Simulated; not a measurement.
# SnSe2 (P-3m1): settings compared, part 2 of 3

Earlier steps stand in the parts before.

**3. Band structure, PBE-LDA, collinear spin, ferromagnetic start, moments held on the sites**

File input.yaml:

```yaml
crystal:
  lattice: { a: 3.811, b: 3.811, c: 6.136, alpha: 90.0, beta: 90.0, gamma: 120.0000000002 }
  atoms:
    - { symbol: Sn, position: [0.0, 0.0, 0.0], spin: 0.5 }
    - { symbol: Se, position: [0.6666666667, 0.3333333333, 0.751] }
    - { symbol: Se, position: [0.3333333333, 0.6666666667, 0.249] }
kpoints:
  mp_grid: { grid: [8, 8, 5] }
  band_path:
    path:
      - [0.0, 0.0, 0.0]
      - [0.5, 0.0, 0.0]
      - [0.3333333333, 0.3333333333, 0.0]
      - [0.0, 0.0, 0.0]
      - [0.0, 0.0, 0.5]
      - [0.5, 0.0, 0.5]
      - [0.3333333333, 0.3333333333, 0.5]
      - [0.0, 0.0, 0.5]
    npoints: 6
scf:
  occupations: { method: fermi_dirac, width: 0.15 }
hamiltonian:
  xc: { exchange: pbe, correlation: lda }
  pseudopotentials: { kind: all_electron, lapw: { basis_error: 0.0005 } }
magnetization:
  spin_polarized: true
  spin_locking: { lock_spins: true }
output:
  forces: true
  stress: true
  eigenvalues: true
```

Potentials or basis: all-electron LAPW, scalar-relativistic.

The run is started by

```console
> dft run input.yaml --threads 2 --pin off --max-ram 6144MiB --backend cpu --events-out ev --progress --plain --runs-dir out
```

What it wrote:

```text
Warning: output.stress: the lock of the moments that magnetization.spin_locking holds to the close lets an SCF meet its threshold on dr2 anywhere within the lock's freeze window, and the stress can move with the moments there: no threshold on dr2 bounds that. The window is the square root of the freeze energy over magnetization.spin_locking.lambda. Set magnetization.spin_locking.freeze_energy_tol to 1e-7 of magnetization.spin_locking.lambda or tighter (1e-7 eV at magnetization.spin_locking.lambda's default), and hold the SCF's own gates tight with it: the threshold on dr2 and, on a non-collinear run, whose gate on the magnetisation can be let go, scf.convergence.magnetization_residual_energy_tol, under 2e-7 eV over the cell's volume in cubic angstroms (a run under these bars is not thereby shown to hold its stress)
Warning: RAYON_NUM_THREADS=2 ignored (pool sized by the plan → 2); use --threads N
LAPW: plane waves up to 8.601 Å⁻¹, error target 5.0e-4 eV per atom; small_component_spin mean_spin; Se in spheres of 1.290 Å, 24 of its electrons in bands, Dirac shells []; Sn in spheres of 1.389 Å, 22 of its electrons in bands, Dirac shells [] (how accurate: hamiltonian.pseudopotentials.lapw.basis_error, Limitations)
band count auto-derived: 44 (N_el = 70.0; filled up to band 35; 43 by the electrons, moments and atoms)
Engine: dft, aarch64-unknown-linux-gnu
Pseudopotentials: kind: all_electron
Pseudopotential: Sn, LAPW, valence charge 22, lapw/all_electron/scalar/gaussian/Sn, Koelling and Harmon's equation, gaussian nucleus
Pseudopotential: Se, LAPW, valence charge 24, lapw/all_electron/scalar/gaussian/Se, Koelling and Harmon's equation, gaussian nucleus
Functional definition: unnamed
  exchange = pbe_x
  correlation = pw_c
Crystal: 3 atoms, lattice volume = 77.178 Å³
Basis set: ecut = 281.86090719163485 eV, 833 PW (Γ), exchange–correlation at level 2
Bands: 44, of which v1, the nominal top of the filled ones, is band 35 counted from 1 (34 counted from 0)
Symmetry: 12 space group operations
Space group: P-3m1 (ITA 164), of the structure as read, at distance tolerance 4.3e-5 Å
Magnetic group: BNS 164.85 (UNI 1315), of the structure as read, at distance tolerance 4.3e-5 Å
k-points: 40 of 320
Non-local potential: Sn, projectors of the file, none
Non-local potential: Se, projectors of the file, none
Initial density: superposition of atomic densities (chi_scale 0.1, normalization cell, long waves kept (reshape's long-wave potential 0.10 eV rms))
Starting moments: Σ|m| = 0.5 μB on 1 of 3 sites
Initial wavefunctions: plane waves of lowest kinetic energy (no species holds an atomic orbital)
Functional: x = pbe(κ = 0.804, μ = 0.2195149727645171), c = lda
iter 1 solved again at ethr=1.71e-3 eV; its pass at ethr=1.00e-1 eV (dr2=1.19e0 eV) is discarded
SCF iter   1: F=-300474.253859 eV  HF=-300475.130329 eV  |F-HF|=8.76e-1  |Δ(HF+E_count)|=         —  Δρ=1.65e-2 (↑1.47e-2 ↓1.65e-2)  dr2=1.19e0  dr2_m=9.75e-3  M=0.006 μB ∫|m|=0.289 μB  β_m=0.30  ethr=1.71e-3  ⟨swp⟩=2.0  Hψ=22437  notcnv=0
preconditioner: auto → Resta (q_TF=auto, 2.684 Å⁻¹)  ε∞=2.4  [insulator: Δε(μ)=0.986 eV  Ē_g=18.482 eV  σ=0.150 eV  W_gap=0.90  n_scr=22 (ndim 8)  ℏωp=21.6 eV  f_vac=0.143  D(μ)=0.06/eV (n_scr^D=0)  ε∞_Penn≈2.4]
[... 35 lines left out ...]
SCF iter  28: F=-300474.001710 eV  HF=-300474.001710 eV  |F-HF|=2.91e-10  |Δ(HF+E_count)|=   8.66e-7  Δρ=2.94e-7 (↑1.62e-7 ↓2.94e-7)  dr2=1.25e-10  dr2_m=2.03e-11  M=0.040 μB ∫|m|=1.328 μB  ethr=5.62e-12 (applied; sched 2.29e-12)  ⟨swp⟩=2.2  Hψ=10008  notcnv=0
WARN: the net moment that the starting moments add up to was not kept: the SCF closed with a net magnetisation of 3.9e-2 μB in size, at most 0.1 of the 0.5 μB that the starting moments add up to as vectors. Its absolute magnetisation is 1.4e0 μB, where they sum to 0.5 μB in size (1 site): that figure counts also what cancels out within the cell. The system's net moment may be that small; this SCF shows only that its start led to no larger one. To try another start: change the starting moments (crystal.atoms[].spin, magnetization.per_species, magnetization.initial_magnetization, or on a non-collinear deck that types none of these the spinor_matrix: blocks that start its atoms; where the total moment is fixed, keep their sum and leave initial_magnetization as it is; typed ones take the place of any that the run laid by itself, positive ones on a crystal's lanthanoids without a Hubbard term where scf.initial_density.shell_occupations: [] is typed); see also scf.mixing.spin_hold.
SCF 1 converged in 28 iterations: F = -300474.001710 eV  dr2 = 1.25e-10
NSCF: frozen V_eff on 43 k-points
this state was not tested for a lower state beside it, because a magnetisation constraint still acts at the end of the SCF (magnetization_constraint; see scf.lower_state_search)
SCF converged after 28 iterations
Magnetization: 0.0398 μB (35.0199 up, 34.9801 down)
Absolute magnetization: 1.3281 μB (∫|ρ↑−ρ↓|)
Spin contamination: 0.1927 ħ² per cell (⟨S²⟩ above its minimum at these occupations)
Per-site moments (μB) at R_I (Å): [(0.49632773976305067, 1.1049772277989713), (-0.22596791395478052, 1.1049772277989713), (-0.22596791395478003, 1.1049772277989713)]
--- Magnetisation constraints (ε_frz = 1.0e-4 eV) ---
  site  kind      target   achieved (μB)  |Δ|max (μB)  g (eV/μB)  λ_eff  esc  ok   flags
  0     per_site  +0.5000  +0.4963        3.67e-3      -3.53e0    1.000  0    yes
Free energy (F): -300474.001710 eV
Harris-Foulkes:  -300474.001710 eV  (|F-HF|=2.91e-10)
Internal energy: -300473.959834 eV  (E = F + TS)
E sigma→0 (E₀):  -300473.980772 eV
Entropy (-TS):   -0.041876 eV (-13.959 meV/atom)
Fermi energy:    9.753173 eV
--- Per-component energies (eV) ---
  E_band       = -3927.796816
  E_kinetic    = 312256.902469
  E_xc         = -9427.442771
  E_constr_dc  = -1.752491  (∫m·b dr)
  E_electrostatic = -603303.419543  (all electrons and nuclei)
  E_smearing   = -0.041876  (= −TS)
  E_closure    = 0.000010  (closes the sum)
  E_penalty    = 0.012943  (constraint; not in F)
  E_atoms      = -300465.775637  (free atoms, spherical and without spin; not in F)
  Σ components = -300474.001710   (vs F -300474.001710, Δ=0.00e0)
  Basis errors (estimates in eV, not in F): energy 4.8e-4 per atom: plane waves 4.5e-4 (2.4e-4 summed), levels above the bands 4.0e-31, relativity 9.3e-8, radial functions 2.5e-5, core shells 5.5e-8; eigenvalues (radial functions only) 1.6e-6; not estimated: angular momenta, meshes, grids; target (lapw.basis_error) 5.0e-4; muffin-tin radii Se 1.290 Å, Sn 1.389 Å
--- Forces (eV/Å), atoms counted from 1 ---
  atom   1  Sn    -0.00000000    -0.00000000     0.00000000
  atom   2  Se    -0.00000000    -0.00000000    -1.21901449
  atom   3  Se     0.00000000     0.00000000     1.21901449
  max |Σ_I F_I| component: 2.22e-16 eV/Å
--- Stress (GPa, compression-positive) ---
       11.931217       0.000000      -0.000000
        0.000000      11.931217       0.000000
       -0.000000       0.000000      11.942016
  P = ⅓ Tr σ = 11.9348 GPa (119.348 kbar)
--- Band table (eV; the first three rows and the last of 80) ---
  k-point 0 ↑: bands = ["-197.6261", "-197.6261", "-137.1606", "-137.1606", "-137.1606", "-137.1606", "-137.1214", "-137.1214", "-123.3291", "-79.1226", "-79.1226", "-79.1152", "-37.4368", "-37.4368", "-37.4367", "-37.4367", "-37.4084", "-37.4084", "-37.4078", "-37.4078", "-37.3959", "-37.3956", "-15.3765", "-15.3765", "-15.3362", "-15.3317", "-15.3317", "-4.9167", "-2.7846", "2.5210", "8.3179", "8.3179", "9.0955", "9.0955", "9.2094", "9.7870", "11.8606", "13.0414", "13.0414", "17.6806", "18.4008", "18.4008", "19.0816", "19.4082"]
  k-point 1 ↑: bands = ["-197.6261", "-197.6261", "-137.1606", "-137.1606", "-137.1606", "-137.1606", "-137.1214", "-137.1214", "-123.3291", "-79.1226", "-79.1226", "-79.1152", "-37.4368", "-37.4368", "-37.4367", "-37.4367", "-37.4084", "-37.4084", "-37.4078", "-37.4078", "-37.3958", "-37.3957", "-15.3765", "-15.3765", "-15.3362", "-15.3317", "-15.3317", "-4.8749", "-2.8935", "2.7564", "8.2967", "8.2967", "8.3490", "9.1469", "9.1469", "10.4846", "11.8181", "12.9472", "12.9472", "17.9243", "18.1998", "18.1998", "18.4965", "20.0495"]
  k-point 2 ↑: bands = ["-197.6261", "-197.6261", "-137.1606", "-137.1606", "-137.1606", "-137.1606", "-137.1214", "-137.1214", "-123.3291", "-79.1226", "-79.1226", "-79.1152", "-37.4368", "-37.4368", "-37.4367", "-37.4367", "-37.4083", "-37.4083", "-37.4079", "-37.4079", "-37.3958", "-37.3957", "-15.3765", "-15.3765", "-15.3361", "-15.3317", "-15.3317", "-4.7995", "-3.0706", "3.1825", "7.5052", "8.2664", "8.2664", "9.2282", "9.2282", "11.0724", "11.6905", "12.7983", "12.7983", "17.8035", "17.9501", "17.9501", "18.7294", "20.3545"]
  k-point 39 ↓: bands = ["-197.6501", "-197.6501", "-137.1889", "-137.1889", "-137.1889", "-137.1889", "-137.1457", "-137.1457", "-116.1478", "-71.9412", "-71.9411", "-71.9336", "-37.4763", "-37.4762", "-37.4761", "-37.4761", "-37.4436", "-37.4435", "-37.4435", "-37.4433", "-37.4309", "-37.4309", "-8.3811", "-8.3268", "-8.2409", "-8.2197", "-8.2045", "-2.5923", "-2.3920", "3.5710", "5.5164", "5.8738", "6.5509", "8.8128", "9.0542", "12.5843", "15.1041", "15.3351", "16.8518", "17.4741", "18.4615", "19.7335", "19.9859", "21.4915"]
```

Wall time 98 s (2 threads of Arm Neoverse V2, shared host); peak memory 0.69 GiB.

Results:

- Free energy: -300474.0017 eV
- Largest force: 1.219 eV/Å
- Band gap on the k mesh: none (metal or under the smearing width)
- Band gap along the path: 0.30 eV, direct
- Net moment: 0.04 μB per cell
- Absolute moment: 1.33 μB per cell
- Site moments: Sn +0.50; Se -0.23 μB

Forces on the atoms (eV/Å):
```
Sn   0.000  0.000  0.000
Se   0.000  0.000 -1.219
Se   0.000  0.000  1.219
```

Levels at the corners of the path, in eV from the Fermi level:
Spin up:
| point | band 32 | band 33 | band 34 | band 35 | band 36 | band 37 | band 38 | band 39 |
| --- | --- | --- | --- | --- | --- | --- | --- | --- |
| Γ | -1.44 | -0.66 | -0.66 | -0.54 | 0.03 | 2.11 | 3.29 | 3.29 |
| M | -3.41 | -3.39 | -1.51 | -0.57 | 0.37 | 2.94 | 4.33 | 5.40 |
| K | -4.24 | -4.06 | -1.75 | -1.75 | 0.59 | 5.58 | 5.58 | 5.92 |
| Γ | -1.44 | -0.66 | -0.66 | -0.54 | 0.03 | 2.11 | 3.29 | 3.29 |
| A | -1.49 | -1.49 | -0.51 | -0.51 | 1.42 | 1.89 | 3.02 | 3.02 |
| L | -3.27 | -2.63 | -1.17 | -0.94 | 0.05 | 3.72 | 3.99 | 5.07 |
| H | -4.68 | -4.35 | -0.64 | -0.64 | 1.58 | 3.92 | 3.92 | 5.00 |
| A | -1.49 | -1.49 | -0.51 | -0.51 | 1.42 | 1.89 | 3.02 | 3.02 |
Spin down:
| point | band 31 | band 32 | band 33 | band 34 | band 35 | band 36 | band 37 | band 38 | band 39 | band 40 |
| --- | --- | --- | --- | --- | --- | --- | --- | --- | --- | --- |
| Γ | -0.77 | -0.77 | -0.70 | -0.70 | -0.27 | 1.81 | 3.70 | 5.70 | 5.70 | 8.54 |
| M | -4.25 | -2.92 | -2.56 | -1.37 | -0.62 | 1.79 | 4.47 | 5.69 | 6.24 | 7.84 |
| K | -3.54 | -3.54 | -3.15 | -1.78 | -1.78 | 2.00 | 7.16 | 7.16 | 7.60 | 7.99 |
| Γ | -0.77 | -0.77 | -0.70 | -0.70 | -0.27 | 1.81 | 3.70 | 5.70 | 5.70 | 8.54 |
| A | -2.26 | -0.89 | -0.89 | -0.54 | -0.54 | 3.09 | 3.78 | 5.44 | 5.44 | 8.40 |
| L | -4.75 | -2.35 | -1.94 | -1.07 | -1.01 | 1.53 | 4.59 | 5.52 | 6.19 | 7.18 |
| H | -4.09 | -4.09 | -3.56 | -0.69 | -0.69 | 3.10 | 5.27 | 5.27 | 7.10 | 8.30 |
| A | -2.26 | -0.89 | -0.89 | -0.54 | -0.54 | 3.09 | 3.78 | 5.44 | 5.44 | 8.40 |

Caveat: the SCF stop doesn't bound the stress; each atom's moment is held at its typed value, so this isn't a free magnetic state; spin-orbit coupling is left out, which moves the levels of the heavy elements; forces of over 1 eV/Å show positions far from the minimum, so gaps and moduli don't describe the material at rest; the starting moments weren't kept.

(Part 2 of 3 ends here.)
